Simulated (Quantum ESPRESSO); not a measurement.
CaF2 (Fluorite), 3 atoms in the cell. Symmetry: Fm-3m, No. 225, cubic system. The conventional cell has a = 5.462 Å, b = 5.462 Å, c = 5.462 Å, α = 90.00°, β = 90.00°, γ = 90.00°. Around Ca (site symmetry m-3m) lie 8 F at 2.37 Å. F (site symmetry -43m) is surrounded by 4 Ca at 2.37 Å. 

| Quantity | Value |
| --- | --- |
| Program | Quantum ESPRESSO 7.5 |
| Task | relaxation of cell and atoms |
| Functional | PBEsol |
| Potentials or basis | SSSP 1.3 efficiency PBE |
| Cutoff | 857 eV |
| Density cutoff | 6884 eV |
| k mesh | 8 × 8 × 8 |
| Occupations | fermi-dirac, width 0.05 eV |
| Spin | no spin polarisation |
| Target pressure | 20 GPa |
| Mixing beta | 0.5 |
| Most SCF iterations | 120 |
| SCF threshold | 6e-10 Ry |
| Most ionic steps | 40 |
| Forc conv thr | 0.0004 Ry/bohr |
| Etot conv thr | 1e-05 Ry |
| Ion dynamics | bfgs |
| Cell dynamics | bfgs |
| Press conv thr | 0.3 kbar |

Potentials or basis: SSSP 1.3 efficiency PBE.

The run is started by

```console
$ OMP_NUM_THREADS=1 pw.x -in pw.in > pw.out
```

Hardware: 1 thread of Arm Neoverse V1, on a shared host.

Task: Estimate the wall time of this run.

Result: Wall time 2.3 min on 1 thread of Arm Neoverse V1, on a shared host, peak memory 0.25 GiB. Counts: scf iterations 46, k pools 1, bands 19, ion steps 5, k points 29, g dense 52873.
